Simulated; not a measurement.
**GeAs: melt and quench**

The task, for GeAs: make an amorphous cell by melting and quenching in short dynamics.

Program: an electronic-structure code. Level of theory: DFT PBE+D3(BJ), scalar-relativistic, plane waves, PAW. These are calculated values, not measurements.

1 further run of the same task is left out (set aside as unsound or not needed).

## (1) The system as given

The cell holds 22 atoms (As11Ge11): a = 7.968 Å, b = 8.061 Å, c = 8.063 Å, α = 92.95°, β = 88.44°, γ = 90.58°.

It is the last frame of an earlier stage of the same melt, run at 1730 K.

Its coordinates follow in the input file.

## (2) Langevin stage at 960 K

One k point, a Fermi-Dirac width of 0.083 eV and a fixed cell.

Contents of input.yaml:

```yaml
crystal:
  lattice:
    - [7.967583, -0.039345, 0.108779]
    - [-0.039345, 8.057981, -0.207494]
    - [0.108779, -0.207494, 8.059769]
  atoms:
    - { symbol: Ge, position: [0.357681583, 0.7665360608, 0.8867272462] }
    - { symbol: Ge, position: [0.5846264529, 0.4932183446, 0.6644538681] }
    - { symbol: Ge, position: [0.1400565145, 0.961095841, 0.7600579032] }
    - { symbol: Ge, position: [0.1269527557, 0.7131011227, 0.2978619322] }
    - { symbol: Ge, position: [0.8734660331, 0.1596855982, 0.0059230967] }
    - { symbol: Ge, position: [0.4339934603, 0.911122828, 0.5091574557] }
    - { symbol: Ge, position: [0.2168059901, 0.6068896163, 0.6173507215] }
    - { symbol: Ge, position: [0.4555893176, 0.4438317925, 0.9905739505] }
    - { symbol: Ge, position: [0.8233141178, 0.4405606953, 0.8946362036] }
    - { symbol: Ge, position: [0.7497896467, 0.7058979861, 0.5483665329] }
    - { symbol: Ge, position: [0.1080096916, 0.2819330154, 0.7008991154] }
    - { symbol: As, position: [0.6208696058, 0.1610143376, 0.4642700156] }
    - { symbol: As, position: [0.1259808635, 0.4744276872, 0.0202662152] }
    - { symbol: As, position: [0.8399832837, 0.778299146, 0.9339769461] }
    - { symbol: As, position: [0.5833764745, 0.1181753521, 0.1603122423] }
    - { symbol: As, position: [0.0599786035, 0.0478382239, 0.2421495763] }
    - { symbol: As, position: [0.8663030382, 0.5054773007, 0.3212567367] }
    - { symbol: As, position: [0.955744123, 0.9999212122, 0.5262862054] }
    - { symbol: As, position: [0.0827771601, 0.3214960649, 0.3834633237] }
    - { symbol: As, position: [0.6120072991, 0.9461669494, 0.774671603] }
    - { symbol: As, position: [0.5323551795, 0.7633248511, 0.1437960568] }
    - { symbol: As, position: [0.4185929548, 0.4779373081, 0.3679096445] }
  symmetry: { detect: false }
basis:
  ecutwfc: 420
  xc_grid: 1
kpoints:
  mp_grid: { grid: [1, 1, 1], shift: [0.25, 0.25, 0.25] }
hamiltonian:
  xc: pbe
  dispersion: d3bj
scf:
  occupations: { method: fermi_dirac, width: 0.0827 }
  lower_state_search: "off"
  convergence: { dr2_threshold: 1.0e-05 }
output:
  forces: true
  stress: true
md:
  timestep: 3.0
  n_steps: 84
  ensemble: nvt_langevin
  friction: 0.03
  temperature: 960.0
  initial_velocities: maxwell_boltzmann
  seed: 17123
```

Run with:

```sh
dft run input.yaml --threads 2 --pin off --max-ram 5120MiB --backend cpu --events-out ev --progress --plain --runs-dir out
```

Output (excerpt; [...] marks lines left out):

```text
Warning: scf.convergence.dr2_threshold = 1e-5 eV is looser than this run's default, which is 1e-7 eV or tighter. The error in the forces grows as the threshold's square root, so leave the key out unless less accurate forces are enough
Warning: output.stress: scf.convergence.dr2_threshold = 1e-5 eV is looser than the 2.2e-9 eV advised for a printed stress (1e-10 eV for each atom of the cell: 22). What an SCF threshold leaves in a stress goes as its square root, and in the free energy as the threshold itself, and one [...]
Warning: RAYON_NUM_THREADS=2 ignored (pool sized by the plan → 2); use --threads N
[...]
Pseudopotentials: kind: paw
Pseudopotential: Ge, paw, valence charge 14, recommended cutoff 420 eV (normal), Ge.paw
Pseudopotential: As, paw, valence charge 15, recommended cutoff 420 eV (normal), As.paw
Functional definition: PBE
[...]
Crystal: 22 atoms, lattice volume = 517.009 Å³
Basis set: ecut = 420 eV, 10113 PW (Γ)
Bands: 192, of which v1, the nominal top of the filled ones, is band 160 counted from 1 (159 counted from 0)
Symmetry: 1 space group operations
k-points: 1
[...]
SCF iter   1: F=—  HF=-100661.429840 eV  |F-HF|=—  |Δ(HF+E_count)|=         —  Δρ=5.38e-3  dr2=3.97e-1  ethr=1.77e-3  ⟨swp⟩=5.0  Hψ=641  notcnv=0  defer=7
[...]
WARN: dispersion: an atom stands within reach of a switch of its C6 between two reference coordination numbers of its element: through that C6 alone, e_disp changes by 0.025 eV or more while the distances to its neighbours run over a stretch of 0.05 Å that contains this geometry (sites [...]
md step     0: t =     0.00 fs  T =   916.4 K  F+E_penalty+E_count = -100661.34504663 eV  E_kin = 2.605882 eV  P_inst = -1.6681 GPa  (7 SCF iters)
[...]
md step     3: t =     9.00 fs  T =  1081.6 K  F+E_penalty+E_count = -100661.41948421 eV  E_kin = 3.075762 eV  P_inst = -1.6214 GPa  (5 SCF iters)
[...]
md step     6: t =    18.00 fs  T =  1001.5 K  F+E_penalty+E_count = -100661.46587754 eV  E_kin = 2.848021 eV  P_inst = -1.8219 GPa  (4 SCF iters)
[...]
md step     9: t =    27.00 fs  T =   831.4 K  F+E_penalty+E_count = -100661.51892514 eV  E_kin = 2.364154 eV  P_inst = -2.0022 GPa  (4 SCF iters)
[...]
md step    11: t =    33.00 fs  T =   943.6 K  F+E_penalty+E_count = -100661.59321587 eV  E_kin = 2.683244 eV  P_inst = -2.0153 GPa  (4 SCF iters)
md step    12: t =    36.00 fs  T =   871.1 K  F+E_penalty+E_count = -100661.60791254 eV  E_kin = 2.477107 eV  P_inst = -2.0258 GPa  (4 SCF iters)
```

## (3) More of the same log: Langevin dynamics at 960 K from the last frame before

The log, continued (excerpt; [...] marks lines left out):

```text
md step    13: t =    39.00 fs  T =   938.8 K  F+E_penalty+E_count = -100661.61671263 eV  E_kin = 2.669748 eV  P_inst = -1.9260 GPa  (3 SCF iters)
[...]
md step    31: t =    93.00 fs  T =   843.5 K  F+E_penalty+E_count = -100661.44541368 eV  E_kin = 2.398656 eV  P_inst = -1.6015 GPa  (4 SCF iters)
[...]
md step    49: t =   147.00 fs  T =  1523.7 K  F+E_penalty+E_count = -100661.65394227 eV  E_kin = 4.332863 eV  P_inst = -0.7308 GPa  (4 SCF iters)
[...]
md step    67: t =   201.00 fs  T =   809.1 K  F+E_penalty+E_count = -100661.98833518 eV  E_kin = 2.300987 eV  P_inst = -1.7628 GPa  (4 SCF iters)
[...]
md step    83: t =   249.00 fs  T =   948.9 K  F+E_penalty+E_count = -100662.17274241 eV  E_kin = 2.698287 eV  P_inst = -1.9276 GPa  (4 SCF iters)
[...]
WARN: dispersion: an atom stands within reach of a switch of its C6 between two reference coordination numbers of its element: through that C6 alone, e_disp changes by 0.025 eV or more while the distances to its neighbours run over a stretch of 0.05 Å that contains this geometry (sites [...]
md step    84: t =   252.00 fs  T =   939.9 K  F+E_penalty+E_count = -100662.21514626 eV  E_kin = 2.672884 eV  P_inst = -1.7828 GPa  (5 SCF iters)
SCF converged after 5 iterations
Free energy (F): -100662.215146 eV
[...]
E sigma→0 (E₀):  -100662.133485 eV
Entropy (-TS):   -0.163323 eV (-7.424 meV/atom)
Fermi energy:    8.600611 eV
[...]
--- Forces (eV/Å), atoms counted from 1 ---
  atom   1  Ge    -0.21812742     0.03130207    -1.03574684
  atom   2  Ge    -0.26007459     0.13279268    -0.22075981
  atom   3  Ge     0.07453253    -0.07029581     0.06633221
  atom   4  Ge    -0.91643561     0.99940874    -0.20862833
  atom   5  Ge    -0.23445230     0.62535903     0.06978176
  atom   6  Ge    -0.43954731    -0.79867927     0.46342946
  atom   7  Ge     0.17300513    -0.29415339    -0.18163853
  atom   8  Ge     0.00272962    -0.36086021     0.03139837
[...]
--- Stress (GPa, compression-positive) ---
       -3.702414      -0.269515      -0.434442
       -0.269516      -1.662688      -0.996797
       -0.434441      -0.996797      -1.639783
  P = ⅓ Tr σ = -2.3350 GPa (-23.350 kbar)
--- MD trajectory: 84 steps, t = 0.0 → 252.0 fs ---
  final state: T = 939.9 K   F+E_penalty+E_count = -100662.21514626 eV   E_kin = 2.672884 eV
```

It took 2.6 min on 2 threads of AMD EPYC 9R45 (Zen 5), shared host; peak memory 0.95 GiB.

## (4) Frames and traces

The trajectory, every 5 steps (energies from step 0); msd is the mean square displacement from the start, the centre of mass held:

```csv
time (fs),T (K),potential energy change (meV/atom),pressure (GPa),msd Ge (Å²),msd As (Å²)
0.0,916,0.0,-1.7,0.000,0.000
15.0,940,-5.3,-1.8,0.006,0.007
30.0,895,-9.7,-2.0,0.020,0.021
45.0,1135,-13.6,-1.6,0.036,0.040
60.0,1356,-17.8,-1.1,0.054,0.068
75.0,1061,-13.2,-1.3,0.076,0.103
90.0,948,-6.3,-1.5,0.100,0.134
105.0,700,10.6,-1.4,0.115,0.147
120.0,971,-0.3,-1.2,0.132,0.137
135.0,1213,-10.5,-1.0,0.167,0.141
150.0,1512,-13.1,-0.6,0.221,0.145
165.0,951,-16.2,-1.0,0.282,0.151
180.0,997,-24.7,-1.3,0.331,0.155
195.0,1026,-28.7,-1.5,0.372,0.162
210.0,859,-30.9,-2.0,0.390,0.167
225.0,915,-30.2,-2.2,0.399,0.176
240.0,934,-32.9,-2.2,0.386,0.189
252.0,940,-39.5,-1.8,0.378,0.203
```

time (fs), T (K) and a bar:
```
      0.0        916 ######
     12.0       1072 #############
     21.0        924 #######
     33.0        944 ########
     45.0       1135 ################
     54.0       1270 ######################
     66.0       1355 ##########################
     78.0        978 #########
     87.0       1096 ##############
     99.0        810 ##
    111.0        856 ####
    120.0        971 #########
    132.0       1074 #############
    141.0       1443 ##############################
    153.0       1286 #######################
    165.0        951 ########
    174.0        776 
    186.0       1019 ###########
    198.0        835 ###
    207.0        791 #
    219.0        832 ###
    231.0       1154 #################
    240.0        934 #######
    252.0        940 #######
```

Bonds that form or break, judged by distance (formed within 1.15 times the sum of covalent radii and held on average over 12 fs, broken when stretched by half; pairs already stretched at the start don't count as bonds):

```csv
time (fs),bond,event
147.0,Ge2–Ge10,breaks
168.0,As13–As17,forms
189.0,Ge8–As22,forms
201.0,Ge1–Ge4,forms
222.0,Ge4–As22,forms
```

Pair distribution over the second half of the run:

```csv
r (Å),g Ge–Ge,g Ge–As,g As–As
0.68,0.00,0.00,0.00
0.84,0.00,0.00,0.00
1.00,0.00,0.00,0.00
1.16,0.00,0.00,0.00
1.32,0.00,0.00,0.00
1.48,0.00,0.00,0.00
1.64,0.00,0.00,0.00
1.80,0.00,0.00,0.00
1.96,0.00,0.00,0.00
2.12,0.00,0.00,0.00
2.28,0.05,0.02,0.54
2.44,0.29,0.68,1.78
2.60,1.72,2.22,2.72
2.76,2.12,2.20,1.29
2.92,2.03,1.65,0.91
3.08,1.61,1.35,1.02
3.24,0.90,1.24,1.39
3.40,1.30,0.75,1.10
3.56,0.95,0.74,1.02
3.72,1.33,0.82,0.93
3.88,0.67,0.95,1.60
```

First peaks of g(r) (not always the tallest), and, where a minimum follows, the mean number of second-named atoms round a first-named one up to the next minimum:

```csv
pair,peak (Å),height,minimum (Å),neighbours
Ge–Ge,2.68,2.4,-,-
Ge–As,2.68,2.4,3.48,3.7
As–As,2.52,2.8,-,-
```

## (5) Positions and forces

Positions (Å) and forces (eV/Å):

```xyz
22
Lattice="7.968 -0.039 0.109 -0.039 8.058 -0.207 0.109 -0.207 8.060" Properties=species:S:1:pos:R:3:forces:R:3 pbc="T T T" time_fs=51.0 T=1213 dE=-0.3367
Ge    2.775    5.833    6.947    0.249    0.014    0.824
Ge    4.403    3.658    5.352    0.257   -0.789    0.306
Ge    0.903    7.706    6.002    0.433   -0.267    0.350
Ge    0.979    5.624    2.093    0.298   -0.539   -0.107
Ge    6.878    1.159    0.185    0.024    0.082    0.411
Ge    3.374    7.105    3.836    0.264    0.442   -0.416
Ge    1.849    4.815    4.770   -0.925   -0.029   -0.364
Ge    3.603    3.297    7.838    1.144   -0.672   -0.077
Ge    6.601    3.527    7.045    0.251   -0.601   -0.075
Ge    6.104    5.650    4.334   -0.263   -0.364    0.025
Ge    0.810    2.109    5.571    0.199    0.735    0.754
As    5.225    1.250    3.796   -0.532   -0.126   -0.086
As    1.124    3.681    0.058   -0.922    0.762    0.514
As    6.791    5.946    7.551   -0.259    0.661   -0.271
As    4.539    0.879    1.279    0.015    0.007    0.450
As    0.772    0.036    1.918    0.163    0.286   -0.184
As    7.024    3.915    2.491   -0.568    0.230    0.116
As    7.589    8.127    4.034   -1.346   -0.456   -0.523
As    0.926    2.515    3.064    0.914    0.185   -0.565
As    4.898    7.256    6.308    0.342    0.189    0.020
As    4.263    6.133    1.077    0.217    0.178    0.043
As    3.454    3.821    3.082    0.045    0.069   -1.144
22
Lattice="7.968 -0.039 0.109 -0.039 8.058 -0.207 0.109 -0.207 8.060" Properties=species:S:1:pos:R:3:forces:R:3 pbc="T T T" time_fs=102.0 T=762 dE=0.1638
Ge    2.776    5.774    7.121   -0.942   -0.660    0.275
Ge    4.250    3.290    5.666    0.314   -0.258   -0.711
Ge    0.900    7.910    5.913    0.320   -1.349    0.405
Ge    1.219    5.541    2.246   -0.034    0.869   -0.711
Ge    6.846    1.184    0.071    0.287   -0.290    0.380
Ge    3.332    7.077    3.774   -0.009    0.678   -0.430
Ge    1.892    4.754    4.631   -0.405    0.244    0.722
Ge    3.597    3.194    7.999   -0.218   -0.573    0.953
Ge    6.495    3.426    7.058   -0.407   -0.926   -0.477
Ge    5.971    5.608    4.027   -0.258    0.109    0.692
Ge    0.761    2.163    5.668    0.326    1.231   -0.575
As    5.162    1.375    3.811   -0.230   -0.435   -0.041
As    0.856    3.497   -0.051    0.455    0.415    0.601
As    6.686    5.727    7.517    0.183    1.567    0.026
As    4.499    0.920    1.294    0.044   -0.369   -0.100
As    0.835   -0.074    1.838   -0.581    0.062    1.108
As    7.135    3.951    2.435   -0.508   -0.050    0.035
As    7.350    8.169    4.080   -0.013   -0.933   -1.483
As    1.192    2.625    3.016    0.248   -0.847    0.370
As    4.804    7.048    6.483    1.143    0.606   -0.345
As    4.247    6.186    1.200    0.354    0.105    0.216
As    3.641    3.513    3.180   -0.069    0.803   -0.908
22
Lattice="7.968 -0.039 0.109 -0.039 8.058 -0.207 0.109 -0.207 8.060" Properties=species:S:1:pos:R:3:forces:R:3 pbc="T T T" time_fs=150.0 T=1512 dE=-0.2879
Ge    2.627    5.544    7.456   -0.656    0.094   -1.170
Ge    4.240    2.935    5.615   -0.212    0.162   -0.028
Ge    0.866    7.886    6.036   -0.269   -0.735   -0.183
Ge    1.474    5.753    2.185   -0.224    0.297   -0.313
Ge    6.900    1.264    0.119    0.034   -0.442    0.052
Ge    3.482    7.237    3.765   -0.020    0.259    0.069
Ge    1.672    4.901    4.637   -0.054    0.141    0.602
Ge    3.643    3.133    8.212   -0.105   -0.760   -0.043
Ge    6.521    3.364    6.976   -0.648    0.058   -0.640
Ge    5.982    5.658    3.961   -0.124    0.003    0.739
Ge    0.632    2.186    5.646    0.128    0.364   -0.236
As    5.281    1.343    3.641    0.288   -0.363    0.263
As    0.778    3.578   -0.003    0.495    0.165    0.363
As    6.605    5.785    7.535    1.112    0.078    0.098
As    4.618    0.691    1.345   -0.361    0.400   -0.815
As    0.668   -0.001    1.853    0.711    0.190   -0.857
As    7.084    3.878    2.280    0.270   -0.100    0.169
As    7.407    7.984    3.701   -0.986   -0.525    1.715
As    1.073    2.719    3.214    0.689   -0.392   -0.159
As    4.854    6.974    6.504   -0.338    0.679   -0.735
As    4.166    6.139    1.206    1.036   -0.040    0.902
As    3.694    3.516    3.036   -0.766    0.467    0.208
22
Lattice="7.968 -0.039 0.109 -0.039 8.058 -0.207 0.109 -0.207 8.060" Properties=species:S:1:pos:R:3:forces:R:3 pbc="T T T" time_fs=201.0 T=809 dE=-0.6433
Ge    2.679    5.491    7.610    0.127    0.034   -1.158
Ge    4.288    2.641    5.514   -0.279    0.469    0.323
Ge    0.703    7.789    6.100   -0.283   -0.047    0.079
Ge    1.802    5.882    2.099   -0.398    0.183    0.344
Ge    6.863    0.994    0.287    0.043    0.473   -0.516
Ge    3.590    7.350    3.743    0.020   -0.266    0.462
Ge    1.559    4.847    4.658    0.071    0.591    0.565
Ge    3.477    2.829    8.430   -0.065   -0.400   -0.710
Ge    6.451    3.372    6.807   -0.366   -0.385   -0.551
Ge    6.013    5.585    4.059   -0.217   -0.107    0.480
Ge    0.608    2.282    5.582   -0.013   -0.250    0.243
As    5.296    1.312    3.563    0.341    0.093   -0.085
As    0.723    3.545    0.073    0.273    0.138   -0.307
As    6.733    5.696    7.632    0.056    0.667   -0.721
As    4.500    0.622    1.231   -0.237   -0.185   -0.481
As    0.687   -0.003    1.795    0.038    0.476   -0.018
As    7.078    3.657    2.128   -0.168    0.002    0.183
As    7.321    7.886    3.711   -0.383   -0.277    0.709
As    1.072    2.773    3.144    0.378   -1.039    0.014
As    4.926    7.063    6.426    0.356   -0.036   -0.067
As    4.446    6.022    1.369    0.396    0.258    0.239
As    3.510    3.772    2.867    0.311   -0.393    0.971
22
Lattice="7.968 -0.039 0.109 -0.039 8.058 -0.207 0.109 -0.207 8.060" Properties=species:S:1:pos:R:3:forces:R:3 pbc="T T T" time_fs=252.0 T=940 dE=-0.8701
Ge    2.935    5.559    7.588   -0.218    0.031   -1.036
Ge    4.137    2.798    5.530   -0.260    0.133   -0.221
Ge    0.659    7.674    6.257    0.075   -0.070    0.066
Ge    1.755    5.816    2.132   -0.916    0.999   -0.209
Ge    6.694    1.031    0.159   -0.234    0.625    0.070
Ge    3.693    7.311    3.616   -0.440   -0.799    0.463
Ge    1.454    5.082    4.715    0.173   -0.294   -0.182
Ge    3.352    2.699    8.266    0.003   -0.361    0.031
Ge    6.350    3.360    6.650    0.199   -0.610   -0.206
Ge    5.998    5.499    4.322   -0.108    0.154    0.478
Ge    0.517    2.122    5.478   -0.096   -0.136    0.747
As    5.164    1.255    3.394    0.810    1.150    1.389
As    0.609    3.458    0.144    0.083    0.304   -0.569
As    6.661    5.722    7.405    0.246    0.737   -0.587
As    4.328    0.581    1.295   -0.394   -0.395   -1.143
As    0.495    0.004    1.746    0.062    0.078    0.613
As    7.057    3.472    2.180    0.329   -0.100    0.526
As    7.208    7.940    3.844   -0.057   -0.286   -0.245
As    1.302    2.547    3.230   -0.790   -0.238   -0.732
As    4.900    7.203    6.416    0.339   -0.323   -0.483
As    4.563    5.989    1.389    0.185    0.587    0.402
As    3.337    3.981    2.864    1.011   -1.186    0.825
```

## (6) Summary of the stages

Means over the second half of each stage, earlier sessions' stages included (the first, hottest stages at a lower cutoff are left out); the pressure holds its kinetic part:

```csv
thermostat (K),duration (fs),mean T (K),mean P (GPa),mean potential energy over the last stage (meV/atom),largest msd at the end (Å²),wall time
2400,348,2587,3.6,123,0.86,3.6 min
1730,270,1656,-1.1,40,0.66,2.9 min
960,252,1023,-1.5,0,0.38,2.6 min
```

## (7) What came out

| quantity | value |
| --- | --- |
| 960 K: length | 84 steps of 3 fs |
| 960 K: temperature, first and last step | 916 and 940 K |
| 960 K: temperature, second half | mean 1023 K, from 749 to 1524 K |

Against a set 960 K the second half averages 1023 K with a spread of 200 K (in equilibrium 22 atoms would scatter by about 167 K, over a far longer run). The thermostat is lowered by 1440 K within 522 fs (some 3×10^15 K/s), far faster than any real quench. In the hottest stage of the table the atoms move only 0.86 Å² in mean square, too little to forget where they started, so this is no equilibrated liquid. Averages from a run of 252 fs with 22 atoms are rough. The log warns that the dispersion term switches its coefficients with the atoms' coordination near these geometries, so kinks or extra dips may come from it and not from the bonding.
